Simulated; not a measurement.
# Density of states of K3IO

```cif
data_structure
_symmetry_space_group_name_H-M 'P 1'
_symmetry_Int_Tables_number 1
_cell_length_a 5.2830
_cell_length_b 5.2830
_cell_length_c 5.2830
_cell_angle_alpha 90.000
_cell_angle_beta 90.000
_cell_angle_gamma 90.000
_cell_volume 147.45
loop_
_atom_site_label
_atom_site_type_symbol
_atom_site_fract_x
_atom_site_fract_y
_atom_site_fract_z
_atom_site_occupancy
K1 K 0.50000 0.00000 0.00000 1
K2 K 0.00000 0.50000 0.00000 1
K3 K 0.00000 0.00000 0.50000 1
I1 I 0.50000 0.50000 0.50000 1
O1 O 0.00000 0.00000 0.00000 1
```

The runs use the primitive cell with vectors (5.283, 0.000, 0.000), (0.000, 5.283, 0.000), (0.000, 0.000, 5.283) Å, to which the k mesh refers.

The cell is COD entry 8103885, as deposited and not checked against the literature; nothing was relaxed.

No spin–orbit coupling, which matters for the heavy atoms here.

These are results of an electronic-structure code, DFT, PBE, all-electron LAPW, scalar-relativistic, not measurements.

Settings: a Γ-centred 5×5×5 k mesh, Fermi–Dirac smearing of 0.02 eV, basis error target 1 meV/atom, no spin polarisation.

(1) Which of the resolved shells contributes most in the top eV of the valence band?

(2) Tabulate the density of states.

Answers

(1) O 2p, with 89 % of all states there; K 4s follows with 5 %.

(2) States per eV and cell, averaged over 0.4 eV, from -12.6 to 5.2 eV, with energies (bin centres) from the valence-band top; empty bins are left out. The partial columns, the largest 3 alone, are projections on Löwdin-orthogonalised atomic shells (those that the program's projection atoms carry: the occupied ones and, for some elements, an empty d or f shell; other empty shells have no column), summed over atoms of an element. Weights on diffuse s and p shells depend on that basis and aren't pure angular character.
```json
{"E (eV)": "-12.5", "total": "0.35", "I 5p": "0.00", "O 2p": "0.00", "K 4s": "0.00"}
{"E (eV)": "-4.1", "total": "0.85", "I 5p": "0.73", "O 2p": "0.00", "K 4s": "0.10"}
{"E (eV)": "-3.7", "total": "11.43", "I 5p": "10.61", "O 2p": "0.02", "K 4s": "0.60"}
{"E (eV)": "-3.3", "total": "2.72", "I 5p": "2.67", "O 2p": "0.00", "K 4s": "0.01"}
{"E (eV)": "-0.9", "total": "2.21", "I 5p": "0.03", "O 2p": "1.90", "K 4s": "0.19"}
{"E (eV)": "-0.5", "total": "8.14", "I 5p": "0.07", "O 2p": "7.17", "K 4s": "0.47"}
{"E (eV)": "-0.1", "total": "4.64", "I 5p": "0.01", "O 2p": "4.28", "K 4s": "0.07"}
{"E (eV)": "1.5", "total": "0.08", "I 5p": "0.00", "O 2p": "0.00", "K 4s": "0.05"}
{"E (eV)": "1.9", "total": "0.34", "I 5p": "0.01", "O 2p": "0.02", "K 4s": "0.21"}
{"E (eV)": "2.3", "total": "0.80", "I 5p": "0.03", "O 2p": "0.04", "K 4s": "0.51"}
{"E (eV)": "2.7", "total": "2.05", "I 5p": "0.06", "O 2p": "0.07", "K 4s": "1.22"}
{"E (eV)": "3.1", "total": "3.40", "I 5p": "0.09", "O 2p": "0.07", "K 4s": "1.66"}
{"E (eV)": "3.5", "total": "5.17", "I 5p": "0.09", "O 2p": "0.15", "K 4s": "2.49"}
{"E (eV)": "3.9", "total": "2.61", "I 5p": "0.14", "O 2p": "0.06", "K 4s": "1.23"}
{"E (eV)": "4.3", "total": "5.44", "I 5p": "0.03", "O 2p": "0.09", "K 4s": "0.68"}
{"E (eV)": "4.7", "total": "5.93", "I 5p": "0.05", "O 2p": "0.06", "K 4s": "0.69"}
{"E (eV)": "5.1", "total": "3.87", "I 5p": "0.02", "O 2p": "0.02", "K 4s": "0.10"}
```

Time and hardware: the run behind this (5 atoms in its input) needed 33 s (wall time) on 2 threads (processor not recorded). The program was a development build.
